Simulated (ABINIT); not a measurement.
Runs of ABINIT 10.8.3 (patched build) on Cs. The structure is cubic, space group Im-3m (No. 229). The conventional cell has a = 6.257 Å, b = 6.257 Å, c = 6.257 Å, α = 90.00°, β = 90.00°, γ = 90.00°. 

| task | level | potentials or basis | cell | k mesh | cutoff (eV) | smearing | cell freedom (optcell) | optimiser (ionmov) | cutoff smearing ecutsm (Ha) | force stop (Ha/bohr) | fine-grid cutoff | gap on the mesh (eV) | pressure (GPa) | relaxed volume (Å³/atom) |
| --- | --- | --- | --- | --- | --- | --- | --- | --- | --- | --- | --- | --- | --- | --- |
| relaxation of cell and atoms | PBE | PseudoDojo NC SR PBE v0.4.1 standard | relaxed | 4 × 4 × 4 | 680 | fermi-dirac 0.05 eV | 2 | 2 | 0.5 | 2e-05 | - | none | 0.0 | (a) |
| single point | LDA | PseudoDojo NC SR LDA v0.4.1 standard | as given | 4 × 4 × 4 | 490 | fermi-dirac 0.05 eV | - | - | - | - | - | none | -0.4 | - |
| relaxation of cell and atoms | LDA | JTH PAW LDA v2.0 | relaxed | 4 × 4 × 4 | 707 | fermi-dirac 0.05 eV | 2 | 2 | 0.5 | 2e-05 | 1306.15 eV | none | 0.0 | 93.12 |
| positron lifetime | PBEsol | JTH PAW PBE v2.0 | as given | 4 × 4 × 4 | 435 | methfessel-paxton 0.1 eV | - | - | - | - | 870.764 eV | none | -0.2 | - |
| optical spectrum | PBE | PseudoDojo NC SR PBE v0.4.1 standard | as given | 8 × 8 × 8, with 2 shifts | 517 | fermi-dirac 0.136 eV | - | - | - | - | - | - | (b) | - |

Alike in all rows: no spin polarisation.

Q: Fill in the values left out.

A: (a) 118.93; (b) -0.1.

Caveats: the volume moved by over 15 % (some runs); the PAW basis is incomplete for the positron (some runs); the PAW data sets were made with another functional, which shifts forces and pressure a little (some runs); the intraband (Drude) term is left out (some runs); spectra need much finer meshes, so this one isn't converged (some runs).

A k mesh can miss the band edges, and the runs leave out spin-orbit coupling on Cs.

A gap of «none» marks a metal or a gap under the smearing width.

Not every run made on this cell is shown here.

Time and hardware: 5 timed runs behind this took 4.5 s to 2.1 min of wall time each (median 39 s), on one thread of various Arm Neoverse and Intel Xeon processors. For example: LDA single point, 11 s; PBE cell relaxation, 39 s; LDA cell relaxation, 73 s. This isn't a like-for-like benchmark. The hosts were shared with other jobs.
